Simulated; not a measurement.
A plane-wave DFT run (scalar-relativistic PAW potentials unless the input names others): input and command.

```yaml
crystal:
  lattice:
    - [3.2170284193, 0.0, 0.0]
    - [-1.6085142096, 2.7860283358, 0.0]
    - [0.0, 0.0, 22.53815488]
  atoms:
    - { symbol: Mo, position: [0.0, 0.0, 0.0002222305] }
    - { symbol: Mo, position: [0.6666666667, 0.3333333333, 0.3335555638] }
    - { symbol: Mo, position: [0.3333333333, 0.6666666667, 0.6668888972] }
    - { symbol: S, position: [0.3333333333, 0.6666666667, 0.2635336134] }
    - { symbol: S, position: [0.6666666667, 0.3333333333, 0.0702431561] }
    - { symbol: S, position: [0.0, 0.0, 0.5968669467] }
    - { symbol: S, position: [0.3333333333, 0.6666666667, 0.4035764895] }
    - { symbol: S, position: [0.6666666667, 0.3333333333, 0.93020028] }
    - { symbol: S, position: [0.0, 0.0, 0.7369098228] }
basis:
  ecutwfc: 420
kpoints:
  mp_grid: { grid: [12, 12, 2] }
hamiltonian:
  xc: pbe
scf:
  occupations: { method: gaussian, width: 0.02 }
  max_iter: 100
output:
  forces: true
  eigenvalues: true
  stress: true
relax:
  adjacent_minimum: "off"
  f_tol: 0.008
  max_steps: 40
  max_displacement: 5.0
```

```bash
dft run input.yaml --threads 1 --pin off --max-ram 2560MiB --backend cpu --events-out ev --progress --plain --runs-dir out
```

Abridged log:
```
Warning: output.stress: scf.convergence.dr2_threshold = 6.4e-8 eV (the default of a walk held to its f_tol) is looser than the 9e-10 eV advised for a printed stress (1e-10 eV for each atom of the cell: 9). ...
Basis set: ecut = 420 eV, 3999 PW (Γ), exchange–correlation on 48×48×320 points (8 copies of the dense FFT grid, shifted against one another)
Bands: 48, of which v1, the nominal top of the filled ones, is band 39 counted from 1 (38 counted from 0)
Symmetry: 18 space group operations
k-points: 38 of 288 (time reversal used)
SCF iter   1: F=—  HF=-20288.377129 eV  |F-HF|=—  |Δ(HF+E_count)|=         —  Δρ=4.70e-3  dr2=1.09e-2  ethr=1.77e-3  ⟨swp⟩=8.4  Hψ=8112  notcnv=0
SCF iter   2: F=—  HF=-20288.390882 eV  |F-HF|=—  |Δ(HF+E_count)|=   1.38e-2  Δρ=2.67e-3  dr2=3.53e-3  ethr=1.40e-5  ⟨swp⟩=2.1  Hψ=3623  notcnv=0  defer=100
SCF iter   3: F=—  HF=-20288.398698 eV  |F-HF|=—  |Δ(HF+E_count)|=   7.82e-3  Δρ=6.75e-4  dr2=1.93e-3  ethr=4.52e-6  ⟨swp⟩=2.5  Hψ=3199  notcnv=0  defer=100
SCF iter   4: F=—  HF=-20288.398503 eV  |F-HF|=—  |Δ(HF+E_count)|=   1.95e-4  Δρ=1.23e-4  dr2=2.48e-5  ethr=2.48e-6  ⟨swp⟩=2.0  Hψ=2307  notcnv=0  defer=100
SCF iter   5: F=—  HF=-20288.398366 eV  |F-HF|=—  |Δ(HF+E_count)|=   1.37e-4  Δρ=3.77e-5  dr2=4.84e-6  ethr=3.18e-8  ⟨swp⟩=2.0  Hψ=2701  notcnv=0  defer=100
SCF iter   6: F=-20288.398367 eV  HF=-20288.398368 eV  |F-HF|=7.88e-7  |Δ(HF+E_count)|=   1.83e-6  Δρ=1.86e-5  dr2=1.43e-6  ethr=2.05e-9  ⟨swp⟩=9.4  Hψ=7998  notcnv=0
SCF 1 converged in 6 iterations: F = -20288.398367 eV  dr2 = 1.43e-6
relax step   1: F+E_penalty+E_count = -20288.39836736 eV  Δ(F+E_penalty+E_count) = +0.000e0 eV  max|allowed force component| = 4.606e-1 eV/Å  Δτ_max = 0.0000 Å  (6 SCF iters, dr2 threshold 1.60e-6 eV, accepted)
Initial density: handed on by an earlier stage of this run
Initial wavefunctions: those handed on with the density
SCF iter   1: F=—  HF=-20288.426344 eV  |F-HF|=—  |Δ(HF+E_count)|=         —  Δρ=2.63e-3  dr2=1.27e-2  ethr=1.59e-5  ⟨swp⟩=2.6  Hψ=6334  notcnv=0  defer=114
SCF iter   2: F=—  HF=-20288.423936 eV  |F-HF|=—  |Δ(HF+E_count)|=   2.41e-3  Δρ=1.31e-3  dr2=3.57e-3  ethr=1.59e-5  ⟨swp⟩=2.1  Hψ=2523  notcnv=0  defer=114
   ...
SCF iter   2: F=—  HF=-20288.434670 eV  |F-HF|=—  |Δ(HF+E_count)|=   4.72e-4  Δρ=4.66e-4  dr2=4.66e-4  ethr=2.05e-6  ⟨swp⟩=2.0  Hψ=2787  notcnv=0  defer=104
SCF iter   3: F=—  HF=-20288.434589 eV  |F-HF|=—  |Δ(HF+E_count)|=   8.00e-5  Δρ=2.47e-4  dr2=1.38e-4  ethr=5.97e-7  ⟨swp⟩=2.1  Hψ=2281  notcnv=0  defer=104
SCF iter   4: F=—  HF=-20288.434563 eV  |F-HF|=—  |Δ(HF+E_count)|=   2.63e-5  Δρ=4.09e-5  dr2=1.09e-5  ethr=1.77e-7  ⟨swp⟩=2.2  Hψ=2510  notcnv=0  defer=104
SCF iter   5: F=-20288.434562 eV  HF=-20288.434563 eV  |F-HF|=5.73e-7  |Δ(HF+E_count)|=   5.27e-7  Δρ=1.47e-5  dr2=1.85e-6  ethr=5.78e-9  ⟨swp⟩=9.6  Hψ=7663  notcnv=0
SCF 3 converged in 5 iterations: F = -20288.434562 eV  dr2 = 1.85e-6
relax step   3: F+E_penalty+E_count = -20288.43456206 eV  Δ(F+E_penalty+E_count) = -1.145e-2 eV  max|allowed force component| = 2.545e-3 eV/Å  Δτ_max = 0.0142 Å  (5 SCF iters, dr2 threshold 4.51e-6 eV, accepted)
SCF iter   1: F=—  HF=-20288.434585 eV  |F-HF|=—  |Δ(HF+E_count)|=         —  Δρ=1.46e-5  dr2=1.84e-6  ethr=2.36e-9  ⟨swp⟩=1.0  Hψ=4560  notcnv=0
SCF iter   2: F=—  HF=-20288.434563 eV  |F-HF|=—  |Δ(HF+E_count)|=   2.27e-5  Δρ=1.02e-5  dr2=7.64e-7  ethr=2.36e-9  ⟨swp⟩=2.0  Hψ=1968  notcnv=0
SCF iter   3: F=—  HF=-20288.434563 eV  |F-HF|=—  |Δ(HF+E_count)|=   1.49e-7  Δρ=8.80e-6  dr2=6.47e-7  ethr=9.79e-10  ⟨swp⟩=2.2  Hψ=2381  notcnv=0
SCF iter   4: F=-20288.434563 eV  HF=-20288.434563 eV  |F-HF|=1.97e-9  |Δ(HF+E_count)|=   5.33e-8  Δρ=1.55e-6  dr2=3.93e-9  ethr=8.21e-11  ⟨swp⟩=4.2  Hψ=7401  notcnv=0
SCF 4 converged in 4 iterations: F = -20288.434563 eV  dr2 = 3.93e-9
relax step   4: F+E_penalty+E_count = -20288.43456289 eV  Δ(F+E_penalty+E_count) = -8.257e-7 eV  max|allowed force component| = 2.568e-3 eV/Å  Δτ_max = 0.0000 Å  (4 SCF iters, accepted)
SCF converged after 4 iterations
Free energy (F): -20288.434563 eV
Harris-Foulkes:  -20288.434563 eV  (|F-HF|=1.97e-9)
Internal energy: -20288.434563 eV  (E = F + TS)
E sigma→0 (E₀):  -20288.434563 eV
Fermi energy:    7.837051 eV
--- Forces (eV/Å), atoms counted from 1 ---
  atom   1  Mo     0.00000000     0.00000000    -0.00001991
  atom   2  Mo     0.00000000     0.00000000    -0.00001991
  atom   3  Mo     0.00000000     0.00000000    -0.00001991
  atom   4  S      0.00000000     0.00000000    -0.00254838
  atom   5  S      0.00000000     0.00000000     0.00256806
  atom   6  S      0.00000000     0.00000000    -0.00254838
  atom   7  S      0.00000000     0.00000000     0.00256806
  atom   8  S      0.00000000     0.00000000    -0.00254838
  atom   9  S      0.00000000     0.00000000     0.00256806
--- Stress (GPa, compression-positive) ---
       -2.109002       0.000000       0.000000
        0.000000      -2.109002       0.000000
        0.000000       0.000000      -0.003842
  P = ⅓ Tr σ = -1.4073 GPa (-14.073 kbar)
--- Relaxed structure (4 steps of the walk, 4 accepted, 0 SCFs on fresh bases) ---
  F+E_penalty+E_count = -20288.43456289 eV   max|allowed force component| = 2.568e-3 eV/Å
  atoms:
    - { symbol: Mo, position: [0.0, 0.0, 0.00022214] }
    - { symbol: Mo, position: [0.66666666, 0.33333333, 0.33355548] }
    - { symbol: Mo, position: [0.33333333, 0.66666666, 0.66688881] }
    - { symbol: S, position: [0.33333333, 0.66666666, 0.26468859] }
    - { symbol: S, position: [0.66666666, 0.33333333, 0.06908825] }
    - { symbol: S, position: [0.0, 0.0, 0.59802192] }
    - { symbol: S, position: [0.33333333, 0.66666666, 0.40242159] }
    - { symbol: S, position: [0.66666666, 0.33333333, 0.93135525] }
    - { symbol: S, position: [0.0, 0.0, 0.73575492] }
```

One setting here is unusual or wrong in general: relaxation steps far too long (relax.max_displacement: not typed → 5.0). For this cell it did little harm to the result: the run converged in 21 SCF iterations over all its steps (reference: 21) with an energy at zero smearing within 0.01 meV/atom of the reference's, pressure -1.41 GPa, largest force 0.003 eV/Å, gap on the mesh 1.24 eV. A reference run from the same start on usual settings converged, and the end of its own relaxation has pressure -1.41 GPa, largest force 0.003 eV/Å, gap on the mesh 1.24 eV (its cell was held, or driven to that pressure on purpose).

Time: 93 s on 1 thread of Intel(R) Xeon(R) Platinum 8259CL CPU @ 2.50GHz (Skylake/Cascade Lake), on a shared host, peak memory 0.6 GiB.